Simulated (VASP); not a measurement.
Input of a VASP 6.6.1 run:

Contents of INCAR:

```
SYSTEM = HfS2
PREC     = Accurate       ! precision mode
ENCUT    = 680            ! plane-wave cutoff, eV
EDIFF    = 1E-6           ! SCF threshold, eV
ISMEAR   = -1             ! smearing method
SIGMA    = 0.05           ! smearing width, eV
LREAL    = .FALSE.        ! projectors in reciprocal space
LASPH    = .TRUE.         ! aspherical terms in the spheres
NELM     = 100            ! most SCF steps
ALGO     = Fast           ! electronic algorithm
ISIF     = 3              ! what is computed and relaxed
LWAVE    = .FALSE.        ! write WAVECAR
LCHARG   = .FALSE.        ! write CHGCAR
GGA      = PE             ! functional
IBRION   = 2              ! ionic algorithm
NSW      = 60             ! ionic steps
EDIFFG   = -0.01          ! ionic threshold
```

KPOINTS

```
Automatic mesh
0
G
  8 8 5
  0 0 0
```

Contents of POSCAR:

```
HfS2
1.0
    3.6396641800      0.0000000000      0.0000000000
   -1.8198320900      3.1520416411      0.0000000000
    0.0000000000      0.0000000000      6.0555624700
Hf S
1 2
Direct
    0.0000000000      0.0000000000      0.0000000000
    0.3333333333      0.6666666667      0.2360479500
    0.6666666667      0.3333333333      0.7639520500
```

Potentials or basis: VASP PAW PBE potentials, release 64 (Hf_sv_GW, S_GW).

The run is started by

```bash
$ cat potpaw_PBE.64/Hf_sv_GW/POTCAR potpaw_PBE.64/S_GW/POTCAR > POTCAR
$ mpirun -np 1 vasp_std > vasp.out
```

Problem. Estimate the relaxed cell.

Solution. a = 3.651 Å, b = 3.651 Å, c = 6.630 Å, α = 90.00°, β = 90.00°, γ = 120.00°.

Problem. Predict the band gap on the k mesh.

Solution. 1.25 eV, indirect (least direct gap 2.04 eV).

The path:
| step | energy change (eV) | largest force (eV/Å) | pressure (GPa) | volume (Å³) |
| --- | --- | --- | --- | --- |
| 1 | 0.0000 | 0.2110 | 1.79 | 69.47 |
| 3 | -0.0080 | 0.0797 | 0.53 | 70.63 |
| 5 | -0.0075 | 0.0910 | -0.27 | 70.79 |
| 7 | -0.0076 | 0.0665 | -0.06 | 70.67 |
| 9 | -0.0106 | 0.1270 | 0.05 | 71.04 |
| 11 | -0.0133 | 0.0140 | 0.52 | 71.41 |
| 13 | -0.0139 | 0.0607 | 0.93 | 71.65 |
| 15 | -0.0153 | 0.0603 | 0.75 | 72.08 |
| 17 | -0.0188 | 0.0566 | 0.20 | 74.04 |
| 19 | -0.0188 | 0.0601 | 0.05 | 74.86 |
| 21 | -0.0187 | 0.0637 | -0.05 | 75.03 |
| 23 | -0.0195 | 0.0473 | -0.10 | 75.15 |
| 25 | -0.0212 | 0.1126 | -0.53 | 76.92 |
| 27 | -0.0222 | 0.0186 | 0.04 | 76.40 |
| 29 | -0.0222 | 0.0223 | -0.01 | 76.41 |
| 31 | -0.0222 | 0.0221 | 0.02 | 76.41 |
| 33 | -0.0222 | 0.0018 | 0.07 | 76.47 |
| 35 | -0.0220 | 0.0340 | -0.26 | 76.82 |
| 37 | -0.0222 | 0.0116 | -0.06 | 76.59 |
| 39 | -0.0222 | 0.0094 | -0.07 | 76.57 |
| 41 | -0.0222 | 0.0022 | 0.08 | 76.54 |
| 42 | -0.0222 | 0.0052 | 0.00 | 76.55 |

Caveat: spin-orbit coupling is left out, which moves the levels of the heavy elements; an odd mesh through Γ misses points on the zone boundary, where band edges often lie; this functional lacks dispersion, which binds the layers, so the pressure and a relaxed spacing across them are unreliable. Expect the measured gap to be larger: semilocal functionals such as PBE lack the derivative discontinuity.

Cost: the PBE cell relaxation behind this (3 atoms in its input) took 20 min of wall time on one MPI rank of Intel Xeon Platinum 8375C (Ice Lake). The host was shared with other jobs.
